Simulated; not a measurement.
# BiAu2: competing structures

Computed with DFT PBE, scalar-relativistic, plane waves, PAW. All cells share a 420 eV cutoff and Γ-centred k meshes spaced at most 0.3 Å⁻¹ (0.19 for metals, 2π included).

Temperature and zero-point effects are left out. Only the structures computed here compete, so a lower one can exist. For metals, differences of a few meV/atom aren't resolved. Spin–orbit coupling is left out. No run is spin-polarised.

```csv
#,started from,space group,atoms,V (Å³/atom),ΔE (meV/atom),gap on mesh (eV)
1,database cell,Fd-3m (No. 227),6,22.0,0,0.00
2,cadmium chloride type,R-3m (No. 166),3,24.5,114,0.00
3,sites of a reported Li2Pt cell,P6/mmm (No. 191),3,22.9,114,0.00
4,fluorite type,Fm-3m (No. 225),3,26.0,169,0.00
```

The lowest structure: Space group Fd-3m (No. 227), cubic, a = 8.084 Å. Bi is coordinated by 12 Au at 3.35 Å and 4 Bi at 3.50 Å; around Au lie 6 Au at 2.86 Å and 6 Bi at 3.35 Å. Its energy against the elements is -0.05 eV/atom. Formation energies are uncorrected and refer to the lowest elemental structures computed at the same level.

```xyz
6
Lattice="0.0000 4.0421 4.0421 4.0421 0.0000 4.0421 4.0421 4.0421 0.0000" Properties=species:S:1:pos:R:3 pbc="T T T"
Bi    0.0000    0.0000    0.0000
Bi    2.0210    2.0210    2.0210
Au    3.0316    3.0316    5.0526
Au    3.0316    5.0526    3.0316
Au    5.0526    5.0526    5.0526
Au    5.0526    3.0316    3.0316
```

The second: Space group R-3m (No. 166), trigonal, a = 3.913 Å, c = 16.622 Å. Bi has 6 Au at 2.96 Å; Au has 3 Au at 2.84 Å and 3 Bi at 2.96 Å.

Timing: 9 of the runs behind this took 5.2 s to 2.8 min of wall time each (median 36 s), on 1 to 4 threads of various Arm Neoverse and Intel Xeon processors (where recorded). Launch command of the longest: `dft run input.yaml --threads 1 --pin off --max-ram 2560MiB --backend cpu --events-out ev --progress --plain --runs-dir out`. Some hosts were shared, so the times are rough. The program was a development build.
